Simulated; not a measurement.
VCrO4:

```
Cr V O
1.0
     2.78400   -4.10400    0.00000
     2.78400    4.10400    0.00000
     0.00000    0.00000    5.97700
Cr V O
2 2 8
Direct
  0.00000 0.00000 0.50000
  0.00000 0.00000 0.00000
  0.35500 0.64500 0.75000
  0.64500 0.35500 0.25000
  0.27400 0.22400 0.25000
  0.72600 0.77600 0.75000
  0.22400 0.27400 0.75000
  0.77600 0.72600 0.25000
  0.75900 0.24100 0.47400
  0.24100 0.75900 0.97400
  0.24100 0.75900 0.52600
  0.75900 0.24100 0.02600
```

Base run:

```yaml
Program: an electronic-structure code
Functional: PBE
Potentials_or_basis: built-in PAW
Cutoff: "420 eV (not typed: the program's choice for these potentials)"
k_mesh: 6 × 6 × 5
Occupations: fermi-dirac, width 0.05 eV
Spin: no spin polarisation
```

Its results: band gap on the k mesh none (metal or under the smearing width); pressure 6.1 GPa; largest force 3.699 eV/Å.

Question: The run is repeated on the same cell with these changes: spin from no spin polarisation to collinear spin, antiferromagnetic start. What comes out?

Answer: Band gap on the k mesh 1.54 eV, indirect (least direct gap 1.67 eV); pressure 9.6 GPa; net moment 0.00 μB per cell; site moments Cr +2.33, -2.33; V -0.00, +0.00; O -0.00, +0.00, -0.02, +0.02 μB; largest force 3.350 eV/Å.

Caveats: forces of over 1 eV/Å show positions far from the minimum, so gaps and moduli don't describe the material at rest; semilocal functionals often make such compounds metallic where correlation or magnetic order opens a gap, which also shifts bond lengths (some runs); odd divisions of the mesh miss points on the zone boundary, where band edges often lie, so the gap on the mesh can be too wide (some runs).

A k mesh can miss the band edges.

Run times: of two timed runs behind this (PBE single point; inputs of 12 atoms), the shorter took 9.3 s of wall time and the longer 94 s, on 4 threads of Arm Neoverse N1. Launch command: `dft run input.yaml --threads 4 --pin off --max-ram 11264MiB --backend cpu --events-out ev --progress --plain --runs-dir out`. The hosts were shared, so the times are rough. The program was a development build.
